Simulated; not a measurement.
The system is WO3.

```xyz
8
Lattice="5.3031 0.0000 0.0000 0.0000 5.3031 0.0000 0.0000 0.0000 3.9348" Properties=species:S:1:pos:R:3 pbc="T T T"
W     0.0000    2.6515    0.2613
W     2.6515    0.0000    3.6735
O     0.0000    2.6515    1.9910
O     2.6515    0.0000    1.9438
O     1.3258    1.3258    0.0000
O     3.9773    1.3258    0.0000
O     3.9773    3.9773    0.0000
O     1.3258    3.9773    0.0000
```

- Program: an electronic-structure code
- Task: relaxation of cell and atoms
- Functional: RPBE
- Dispersion: D4
- Potentials or basis: built-in PAW
- Cutoff: 420 eV (not typed: the program's choice for these potentials)
- k mesh: 4 × 4 × 5
- Occupations: fermi-dirac, width 0.05 eV
- Spin: no spin polarisation

At the start: volume 13.83 Å³/atom.

Problem. How do energy, volume and symmetry change on relaxing?

Solution. It ends after 9 steps and the volume is 14.18 Å³/atom (+2.5 %); space group P4/nmm (No. 129, to 0.05 Å).

Step by step:
| step | energy change (eV) | largest force (eV/Å) | volume (Å³) |
| --- | --- | --- | --- |
| 1 | 0.0000 | 1.0225 | 110.66 |
| 2 | -0.0465 | 0.0096 | 113.23 |
| 3 | -0.0475 | 0.0453 | 113.12 |
| 4 | -0.0478 | 0.0509 | 113.11 |
| 5 | -0.0475 | 0.0707 | 113.19 |
| 6 | -0.0476 | 0.0052 | 113.24 |
| 7 | -0.0588 | 0.0047 | 113.24 |
| 8 | -0.0584 | 0.0022 | 113.42 |
| 9 | -0.0591 | 0.0024 | 113.42 |

Final structure:
```
W O
1.0
     5.32391    0.00000    0.00000
     0.00000    5.32391    0.00000
     0.00000    0.00000    4.00141
W O
2 6
Cartesian
  0.0000 2.6620 0.2869
  2.6620 0.0000 3.7145
  0.0000 2.6620 2.0360
  2.6620 0.0000 1.9654
  1.3310 1.3310 0.0000
  3.9929 1.3310 0.0000
  3.9929 3.9929 0.0000
  1.3310 3.9929 0.0000
```

Caveat: the plane-wave basis is chosen anew once the cell has moved, so the energies of steps on either side of that aren't comparable; the pressure holds a Pulay correction of +0.6 GPa for the finite cutoff; the PAW data sets come from PBE, with cores solved anew for the run's functional, which leaves a small shift of forces and pressure.

Cost: a run of the RPBE+D4 cell relaxation behind this (8 atoms in its input) took 11 s on 4 threads of Arm Neoverse V2, with a peak memory of 0.45 GiB. The command was `dft run input.yaml --threads 4 --pin off --max-ram 11264MiB --backend cpu --events-out ev --progress --plain --runs-dir out`. The host was shared, so the time is rough. The program was a development build.
